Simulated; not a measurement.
Geometry optimisation: input, command and trajectory.

```yaml
crystal:
  lattice:
    - [2.41894704, 2.41894704, 0.0]
    - [-2.41894704, 2.41894704, 0.0]
    - [0.0, 0.0, 4.9594492076]
  atoms:
    - { symbol: Zr, position: [0.0, 0.0, 0.0] }
    - { symbol: Zr, position: [0.5, 0.5, 0.5] }
    - { symbol: B, position: [0.5, 0.5, 0.0] }
    - { symbol: B, position: [0.0, 0.0, 0.5] }
basis:
  ecutwfc: 420
kpoints:
  mp_grid: { grid: [16, 16, 12] }
hamiltonian:
  xc: pbesol
scf:
  occupations: { method: gaussian, width: 0.1 }
output:
  forces: true
  stress: true
  eigenvalues: true
  write_density: true
  write_potential: true
  elf: true
  volumetric_format: npy
relax:
  adjacent_minimum: "off"
  f_tol: 0.008
  max_steps: 40
  cell: { stress_tol: 0.015, fix: [c, angles] }
```

```bash
dft run input.yaml --threads 1 --pin off --max-ram 2560MiB --backend cpu --events-out ev --progress --plain --runs-dir out
```

All numbers below come from DFT PBEsol, scalar-relativistic, plane waves, PAW.

Of 4 frames 3 are shown, positions in Å and forces in eV/Å; the SCF threshold varies from step to step. Steps run on the plane waves of an earlier cell, with a Pulay correction in the pressure. The basis is chosen afresh for the last frame, the zero of the energies, and at times for earlier ones too; energy and pressure step there, also at an unchanged geometry.

```xyz
4
Lattice="2.4189 2.4189 0.0000 -2.4189 2.4189 0.0000 0.0000 0.0000 4.9594" Properties=species:S:1:pos:R:3:forces:R:3 pbc="T T T" step=1 free_energy_over_end_meV_per_atom=0.26 pressure_GPa=-1.42
Zr    0.0000    0.0000    0.0000    0.0000    0.0000    0.0000
Zr    0.0000    2.4189    2.4797    0.0000    0.0000    0.0000
B     0.0000    2.4189    0.0000    0.0000    0.0000    0.0000
B     0.0000    0.0000    2.4797    0.0000    0.0000    0.0000
4
Lattice="2.4301 2.4301 0.0000 -2.4301 2.4301 0.0000 0.0000 0.0000 4.9594" Properties=species:S:1:pos:R:3:forces:R:3 pbc="T T T" step=2 free_energy_over_end_meV_per_atom=0.24 pressure_GPa=-2.95
Zr    0.0000    0.0000    0.0000    0.0000    0.0000    0.0000
Zr    0.0000    2.4301    2.4797    0.0000    0.0000    0.0000
B     0.0000    2.4301    0.0000    0.0000    0.0000    0.0000
B     0.0000    0.0000    2.4797    0.0000    0.0000    0.0000
4
Lattice="2.4251 2.4251 0.0000 -2.4251 2.4251 0.0000 0.0000 0.0000 4.9594" Properties=species:S:1:pos:R:3:forces:R:3 pbc="T T T" step=4 free_energy_over_end_meV_per_atom=0.00 pressure_GPa=-2.27
Zr    0.0000    0.0000    0.0000    0.0000    0.0000    0.0000
Zr    0.0000    2.4251    2.4797    0.0000    0.0000    0.0000
B     0.0000    2.4251    0.0000    0.0000    0.0000    0.0000
B     0.0000    0.0000    2.4797    0.0000    0.0000    0.0000
```

The run took 66 s on 1 thread of Arm Neoverse V2 (shared host), peak memory 0.57 GiB.